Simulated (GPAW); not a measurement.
# PbO (Litharge) (P4/nmm) in GPAW: single point with PBE

Aim: the single point of PbO (Litharge) with PBE.

Program: GPAW 26.7.0. These are calculated values, not measurements. Logs are shortened: lines on timing, memory, paths and dates and some standing lists are left out, and cuts for length are marked. The log counts tension as positive stress, the text compression.

### 1 The crystal as given

It takes space group P4/nmm (No. 129, tetragonal). Conventional cell: a = 3.990 Å, b = 3.990 Å, c = 5.010 Å, α = 90.00°, β = 90.00°, γ = 90.00°. Around Pb (site symmetry 4mm) lie 4 O at 2.33 Å. O (site symmetry -4m2) has 4 Pb at 2.33 Å as nearest neighbours.

### 2 Single point, PBE

Input file run.py:

```python
from ase import Atoms
from ase.dft.bandgap import bandgap
from ase.io import write
from ase.units import GPa
from gpaw import GPAW, PW

atoms = Atoms(['Pb', 'Pb', 'O', 'O'],
              cell=[[3.99, 0.0, 0.0],
                    [0.0, 3.99, 0.0],
                    [0.0, 0.0, 5.01]],
              scaled_positions=[[0.5, 0.0, 0.76],
                                [0.0, 0.5, 0.24],
                                [0.5, 0.5, 0.0],
                                [0.0, 0.0, 0.0]],
              pbc=True)

calc = GPAW(mode=PW(600),
            xc='PBE',
            kpts={'size': (6, 6, 5), 'gamma': True},
            occupations={'name': 'fermi-dirac', 'width': 0.05},
            nbands=33,
            maxiter=120,
            txt='gpaw.txt')
atoms.calc = calc
energy = atoms.get_potential_energy()
forces = atoms.get_forces()
stress = atoms.get_stress()
calc.write('gs.gpw')
write('result.traj', atoms)
print(f'Energy: {energy:.6f} eV')
print('Forces (eV/A):')
print(forces.round(4))
print('Stress (GPa):', (stress / GPa).round(3))
print('Fermi level:', round(calc.get_fermi_level(), 4), 'eV')
print(f'Gap: {bandgap(calc)[0]:.4f} eV, direct: {bandgap(calc, direct=True)[0]:.4f} eV')
```

Potentials or basis: GPAW PAW data sets (gpaw-data 1.2.1), pw.

Run with:

```console
$ OMP_NUM_THREADS=1 python run.py
```

gpaw.txt:

```text
__  _  _
 | _ |_)|_||  |
 |__||  | ||/\| - 26.7.0

Input parameters:
  mode=PW(ecut=600.0),
  kpts=MonkhorstPack(size=(6, 6, 5), gamma=True),
  maxiter=120,
  nbands=33,
  occupations=Occupations(name='fermi-dirac', width=0.05),
  xc=XC(name='PBE')

Diagonalizing LCAO Hamiltonian
Converting LCAO to pw mode
   .---------.
  /|         |
 * |         |
 | |  Pb     |
 | |         |
 | |         |
 |Pb---------.
 |/    O    /
 O---------*

Atoms  # Å, Bohr magnetons
|   | symbol |        x |        y |        z |    initial magnetic moments |
|---|--------|----------|----------|----------|-----------------------------|
| 0 |     Pb | 1.995000 | 0.000000 | 3.807600 | ( 0.0000,  0.0000,  0.0000) |
| 1 |     Pb | 0.000000 | 1.995000 | 1.202400 | ( 0.0000,  0.0000,  0.0000) |
| 2 |      O | 1.995000 | 1.995000 | 0.000000 | ( 0.0000,  0.0000,  0.0000) |
| 3 |      O | 0.000000 | 0.000000 | 0.000000 | ( 0.0000,  0.0000,  0.0000) |

Unit cell  # Å
| periodic |        x |        y |        z |  lengths |    angles |
|----------|----------|----------|----------|----------|-----------|
|      yes | 3.990000 | 0.000000 | 0.000000 | 3.990000 | 90.000000 |
|      yes | 0.000000 | 3.990000 | 0.000000 | 3.990000 | 90.000000 |
|      yes | 0.000000 | 0.000000 | 5.010000 | 5.010000 | 90.000000 |

Number of symmetries: 8
Symmetry operations  # r_c * U_cc + t_c -> r_c
|   | kind |            matrix            |
|---|------|------------------------------|
| 0 |  E   |  1, 0, 0,  0, 1, 0,  0, 0, 1 |
| 1 |  σ   |  1, 0, 0,  0,-1, 0,  0, 0, 1 |
| 2 |  C2  |  0, 1, 0,  1, 0, 0,  0, 0,-1 |
| 3 |  S4  |  0, 1, 0, -1, 0, 0,  0, 0,-1 |
| 4 |  S4  |  0,-1, 0,  1, 0, 0,  0, 0,-1 |
| 5 |  C2  |  0,-1, 0, -1, 0, 0,  0, 0,-1 |
| 6 |  σ   | -1, 0, 0,  0, 1, 0,  0, 0, 1 |
| 7 |  C2  | -1, 0, 0,  0,-1, 0,  0, 0, 1 |

BZ-sampling:
  Number of BZ points: 180
  Number of IBZ points: 30

  Monkhorst-Pack size: [6, 6, 5]
  Monkhorst-Pack shift: [0.08333333333333333, 0.08333333333333333, 0.0]

K-points  # in reciprocal-cell coordinates
|     |                                coordinates |     weight |
|-----|--------------------------------------------|------------|
|   0 | (  0.00000000,   0.00000000,   0.00000000) | 0.00555556 |
|   1 | (  0.00000000,   0.00000000,   0.20000000) | 0.01111111 |
|   2 | (  0.00000000,   0.00000000,   0.40000000) | 0.01111111 |
|   3 | (  0.16666667,   0.00000000,   0.00000000) | 0.02222222 |
|   4 | (  0.16666667,   0.00000000,   0.20000000) | 0.04444444 |
|   5 | (  0.16666667,   0.00000000,   0.40000000) | 0.04444444 |
|   6 | (  0.16666667,   0.16666667,   0.00000000) | 0.02222222 |
|   7 | (  0.16666667,   0.16666667,   0.20000000) | 0.04444444 |
|   8 | (  0.16666667,   0.16666667,   0.40000000) | 0.04444444 |
|   9 | (  0.33333333,   0.00000000,   0.00000000) | 0.02222222 |
| ... |                                            |            |
|  29 | (  0.50000000,   0.50000000,   0.40000000) | 0.01111111 |

Plane wave coefficients: 2692
Cutoff: 600.0 eV

Spin-components: 1 (collinear spins)
Bands:           33
Projectors:      22
Spin-degeneracy: 2
Datatype:        complex128

Parallelization:
  kpt:    1
  domain: 1
  band:   1

Density:
  Valence electrons: 40.0
  Components: 1
  Grid points: [24 24 30]
  Charge: 0.0  # |e|

Potential:
  Grid points: [24 24 30]

species:
  Pb:
    name:    Lead
    Z:       82.0
    valence: 14
    core:    68
    charge:  0.0  # [|e|]
    compensation charges:
      type: gauss
      rc: 0.38  # [Å]
      lmax: 2
    cutoffs:
      filter: 2.36  # [Å]
      core: 2.43  # [Å]
    projectors
    | kind |    occ | energy [eV] | rcut [Å] |
    |------|--------|-------------|----------|
    |   6s |  2.000 |     -11.969 |    1.259 |
    |   6p |  2.000 |      -3.506 |    1.275 |
    |   5d | 10.000 |     -21.211 |    1.217 |
    |    s |        |      15.243 |    1.259 |
    |    p |        |      23.705 |    1.275 |
    |    d |        |       6.001 |    1.217 |

    Using partial waves for Pb as LCAO basis

  O:
    name:    Oxygen
    Z:       8.0
    valence: 6
    core:    2
    charge:  0.0  # [|e|]
    compensation charges:
      type: gauss
      rc: 0.21  # [Å]
      lmax: 2
    cutoffs:
      filter: 1.17  # [Å]
      core: 0.83  # [Å]
    projectors
    | kind |    occ | energy [eV] | rcut [Å] |
    |------|--------|-------------|----------|
    |   2s |  2.000 |     -23.961 |    0.688 |
    |   2p |  4.000 |      -9.029 |    0.598 |
    |    s |        |       3.251 |    0.688 |
    |    p |        |      18.182 |    0.598 |
    |    d |        |       0.000 |    0.619 |

    Using partial waves for O as LCAO basis

Reference energy: -1138630.631331  # eV

eigensolver:
  PPCG
  Converge bands: occupied
  niter=2

density mixing:
  MSR1-Mixer
  Pratt-step length: 0.05
  Maximum mixing coefficient: 0.75
  Old densities: 10
  SVD Regularization: 0.005
  Good broyden scale: 1.0
  Trust region scale: 1.0
  Backstep threshold: 4.0
  History deletion threshold: 6.0
  Fourier metric: weight=20.0, sigma=0.015

occupation numbers:
  Fermi-Dirac:
    width: 0.0500  # eV

poisson solver:
  ecut: 4800.0  # eV

xc functional:
  name: PBE with 2 nearest neighbor stencil

convergence criteria:
- Maximum [total energy] change in last 3 cyles: 0.0005 eV / valence electron
- Maximum integral of absolute [dens]ity change: 0.0001 electrons / valence electron
- Maximum integral of absolute [eigenst]ate change: 4e-08 eV^2 / valence electron
maximum number of iterations: 120

SCF iterations
|iter     | |      energy | eigst |  dens |
|---------|-|-------------|-------|-------|
|iter:   1| |  -26.327300 | +0.05 |       |
|iter:   2| |  -24.950048 | -1.27 | -0.97 |
|iter:   3| |  -22.286679 | -0.66 | -1.03 |
|iter:   4| |  -22.254423 | -2.63 | -1.51 |
|iter:   5| |  -22.251760 | -2.61 | -1.72 |
|iter:   6| |  -22.251805c| -3.63 | -2.53 |
|iter:   7| |  -22.252014c| -4.81 | -2.98 |
|iter:   8| |  -22.252002c| -5.59 | -3.57 |
|iter:   9| |  -22.252002c| -6.27 | -4.19c|
|iter:  10| |  -22.252001c| -6.89 | -4.34c|
|iter:  11| |  -22.252001c| -8.18c| -4.73c|

Converged in 11 steps
Energy contributions relative to reference atoms: (reference = -1138630.631331)

Energy contributions:
  Kinetic:          42.492408
  Coulomb:         -41.278471
  Zero:              0.047791
  External:          0.000000
  Xc:              -23.513729
  Entropy:          -0.000000
  Spinorbit:         0.000000
  ----------------------------
  Free energy:     -22.252001
  Extrapolated:    -22.252001

dipole moment: (-27.954290, -27.954290, -28.193408)  # |e|*Ang

Fermi level: 6.209
Eigenvalues  # (at kpt = [0.000, 0.000, 0.000])
| band index |      eig [eV] | occ [0-2] |
|------------|---------------|-----------|
|          0 |       -12.650 |     2.000 |
|        ... |               |           |
|         12 |        -1.459 |     2.000 |
|         13 |        -1.071 |     2.000 |
|         14 |         1.420 |     2.000 |
|         15 |         1.420 |     2.000 |
|         16 |         3.941 |     2.000 |
|         17 |         4.011 |     2.000 |
|         18 |         4.011 |     2.000 |
|         19 |         5.630 |     2.000 |
|         20 |         8.023 |     0.000 |
|         21 |        11.146 |     0.000 |
|         22 |        11.146 |     0.000 |
|         23 |        11.177 |     0.000 |
|         24 |        12.203 |     0.000 |
|         25 |        12.203 |     0.000 |
|         26 |        13.083 |     0.000 |
|         27 |        13.668 |     0.000 |
|        ... |               |           |
|         32 |        21.711 |     0.000 |

Gap: 1.127 eV
Transition (v -> c):
  (s=0, k=0, n=19, [0.00, 0.00, 0.00]) -> (s=0, k=27, n=20, [0.50, 0.50, 0.00])
Direct/indirect transitions are different
Direct gap: 2.137 eV
Transition at: (s=0, k=27, n=19, [0.50, 0.50, 0.00])

Forces  # eV/Ang
|        x |       y |        z |
|----------|---------|----------|
|  0.00000 | 0.00000 |  0.08087 |  # Pb   0
|  0.00000 | 0.00000 | -0.08087 |  # Pb   1
|  0.00000 | 0.00000 |  0.00000 |  # O    2
| -0.00000 | 0.00000 |  0.00000 |  # O    3

Stress tensor  # eV/Ang^3
|         x |         y |        z |
|-----------|-----------|----------|
| -0.001761 |  0.000000 | 0.000000 |
|  0.000000 | -0.001761 | 0.000000 |
|  0.000000 |  0.000000 | 0.003332 |

# Writing to gs.gpw (mode='')
```

stdout:

```text
Energy: -22.252001 eV
Forces (eV/A):
[[ 0.      0.      0.0809]
 [ 0.      0.     -0.0809]
 [ 0.      0.      0.    ]
 [-0.      0.      0.    ]]
Stress (GPa): [-0.282 -0.282  0.534  0.     0.     0.   ]
Fermi level: 6.209 eV
Gap: 1.1272 eV, direct: 2.1370 eV
```

Wall time 51 s (1 thread of Arm Neoverse V2, shared host); peak memory 0.21 GiB.

What came out:

- Free energy: -22.2520 eV
- Pressure: 0.0 GPa
- Largest force: 0.081 eV/Å
- Band gap on the k mesh: 1.13 eV, indirect (least direct gap 2.14 eV)

Forces in eV/Å, atoms in the order of the input:
```
Pb   0.000  0.000  0.081
Pb   0.000  0.000 -0.081
O    0.000  0.000  0.000
O    0.000  0.000  0.000
```

Caveat: the cutoff is short for stress and forces, so pressures can be off by a GPa or more; spin-orbit coupling is left out, which as a rule narrows the gap of such compounds by several tenths of an eV; an odd mesh through Γ misses points on the zone boundary, where band edges often lie.
